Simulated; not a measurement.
Computed with DFT PBE, scalar-relativistic, plane waves, PAW. All cells share a 420 eV cutoff and Γ-centred k meshes spaced at most 0.3 Å⁻¹ (0.19 for metals, 2π included).

All energies are static (0 K, no zero-point motion). The comparison covers the computed candidates alone. Weakly bound directions are ill-defined at this level, which has no dispersion term (CaF2 R3m). No run is spin-polarised.

7 distinct structures were compared, and only named types are asked about.

Which is lower for CaF₂, the fluorite or the CaC2 structure, and by how much?

The fluorite structure, by 399 meV/atom. It takes 14.0 Å³/atom against 12.4.

Which is lower for CaF₂, the 3R molybdenite or the cotunnite structure, and by how much?

The cotunnite structure, by 333 meV/atom. It takes 12.9 Å³/atom against 17.0.

Which is lower for CaF₂, the cotunnite or the CaC2 structure, and by how much?

The cotunnite structure, by 347 meV/atom. It takes 12.9 Å³/atom against 12.4.

Time and hardware: 14 of the runs behind this needed 1.1 s to 3.8 min of wall time each (median 15 s), on 1 to 4 threads of various AMD EPYC, Arm Neoverse and Intel Xeon processors (where recorded). Some hosts were shared, so the times are rough. The program was a development build.
